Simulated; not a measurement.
The system is Ti2Sn.

```xyz
6
Lattice="4.6530 0.0000 0.0000 -2.3265 4.0296 0.0000 0.0000 0.0000 5.7000" Properties=species:S:1:pos:R:3 pbc="T T T"
Sn    2.3265    1.3432    4.2750
Sn    0.0000    2.6864    1.4250
Ti    0.0000    0.0000    2.8500
Ti    0.0000    0.0000    0.0000
Ti    2.3265    1.3432    1.4250
Ti    0.0000    2.6864    4.2750
```

Base run:

- Program: an electronic-structure code
- Functional: LDA
- Potentials or basis: all-electron LAPW, scalar-relativistic
- Cutoff: 245 eV
- Density cutoff: 981 eV
- Basis error allowed: 0.002 eV/atom
- k mesh: 7 × 7 × 5
- Occupations: fermi-dirac, width 0.05 eV
- Spin: no spin polarisation

Its results: pressure -4.4 GPa.

Question: The run is repeated on the same cell with these changes: functional from LDA to r2SCAN. What comes out?

Answer: Pressure 2.7 GPa.

Not every run made on this cell is shown here.

Wall times with 6 atoms in the input: LDA band structure, 22 s; r2SCAN band structure, 27 s. They ran on 4 threads of AMD EPYC 7R43 (Zen 3). Each time covers all that its run computed. The hosts were shared with other jobs. The program was a development build.
